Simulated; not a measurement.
Write the native input for the program that does the following.

```
Task                : relaxation of cell and atoms
Functional          : RPBE
Dispersion          : D3(BJ)
Potentials or basis : built-in PAW
Cutoff              : 420 eV (not typed: the program's choice for these potentials)
k mesh              : 11 × 11 × 11
Occupations         : fermi-dirac, width 0.05 eV
Spin                : no spin polarisation
```

Ag:

```
CELL_PARAMETERS angstrom
0.00000 2.04275 2.04275
2.04275 0.00000 2.04275
2.04275 2.04275 0.00000
ATOMIC_POSITIONS crystal
Ag 0.00000 0.00000 0.00000
```

These files were run (other wordings do the same):

input.yaml

```yaml
crystal:
  lattice:
    - [0.0, 2.04275, 2.04275]
    - [2.04275, 0.0, 2.04275]
    - [2.04275, 2.04275, 0.0]
  atoms:
    - { symbol: Ag, position: [0.0, 0.0, 0.0] }
hamiltonian:
  xc: rpbe
  pseudopotentials: { kind: paw }
  dispersion: d3bj
kpoints:
  mp_grid: { grid: [11, 11, 11] }
scf:
  occupations: { method: fermi_dirac, width: 0.05 }
output:
  forces: true
  stress: true
relax:
  f_tol: 0.01
  max_steps: 40
  cell: { stress_tol: 0.05 }
```

Potentials or basis: built-in PAW.

Run with:

```sh
$ dft run input.yaml --threads 2 --pin off --max-ram 5632MiB --backend cpu --events-out ev --progress --plain --runs-dir out
```

Results of the run:

- Relaxed volume: 14.20 Å³/atom
- Relaxed cell: a = 2.718 Å, b = 2.718 Å, c = 2.718 Å, α = 60.00°, β = 60.00°, γ = 60.00°
- Space group after relaxing (to 0.05 Å): Fm-3m (No. 225)
- Energy gained by relaxing: 280.6 meV/atom
- Ionic steps: 5
- Pressure after relaxing: 0.0 GPa

Caveat: the volume moved by over 15 %; the plane-wave basis is chosen anew once the cell has moved, so the energies of steps on either side of that aren't comparable; the volume moved by -17 % from the deposited cell, more than functionals usually miss; the PAW data sets come from PBE, with cores solved anew for the run's functional, which leaves a small shift of forces and pressure.

Wall time 1.7 s on 2 threads of Arm Neoverse V2, on a shared host, peak memory 0.27 GiB.
